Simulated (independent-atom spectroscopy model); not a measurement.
Simulated characterisation of CaB₄

Density 2.642 g/cm³ (from a DFT-relaxed cell); formula mass 83.3 g/mol; mass fractions Ca 48.1 %, B 51.9 %.

**Electron mean free paths.** Calculated: TPP-2M for λ, Dirac partial waves of free atoms for elastic scattering, and the effective attenuation length L = λ(1 − 0.738 ω), ω being the single-scattering albedo. The TPP-2M gap parameter is set to 0, which shortens the paths if the solid is an insulator. Both formulas are extrapolated above 2 keV.

TPP-2M valence count per formula unit: 14; free-electron plasmon energy 19.2 eV.

| energy (eV) | inelastic λ (nm) | elastic (nm) | transport (nm) | albedo | attenuation length (nm) |
| --- | --- | --- | --- | --- | --- |
| 500 | 1.36 | 0.732 | 5.62 | 0.195 | 1.16 |
| 1000 | 2.29 | 1.23 | 15.8 | 0.127 | 2.07 |
| 1200 | 2.64 | 1.42 | 20.9 | 0.112 | 2.42 |
| 1620 | 3.35 | 1.80 | 33.4 | 0.091 | 3.12 |
| 2000 | 3.96 | 2.13 | 46.6 | 0.078 | 3.74 |
| 3870 | 6.82 | 3.67 | 137 | 0.048 | 6.58 |
| 5000 | 8.46 | 4.55 | 209 | 0.039 | 8.21 |
| 8000 | 12.6 | 6.85 | 466 | 0.026 | 12.3 |

**Photoelectron survey.** Peak areas are calculated for a homogeneous solid (computed cross sections, dipole angular factors, TPP-2M paths, tabulated binding energies of the elements, no chemical shifts). The TPP-2M gap parameter is set to 0, which shortens the paths if the solid is an insulator. At this photon energy non-dipole terms are ignored and TPP-2M is extrapolated. Listed are full shells bound by more than 14 eV, with kinetic energy above 150 eV and area above 1 % of the strongest (a doublet is listed only if both partners pass the cuts on binding and kinetic energy, and then whole if its stronger partner passes 1 %); Auger lines and the 2s levels of N, O and F are left out, and shallow levels are bands in real solids.

Conditions: photon energy 2984.3 eV, 54.7° between source and analyser.

| binding energy (eV) | assignment | relative intensity |
| --- | --- | --- |
| 25.4 | Ca 3p | 12.0 |
| 44.3 | Ca 3s | 14.7 |
| 188.0 | B 1s | 43.1 |
| 346.2 | Ca 2p3/2 | 66.4 |
| 349.7 | Ca 2p1/2 | 34.4 |
| 438.4 | Ca 2s | 100.0 |
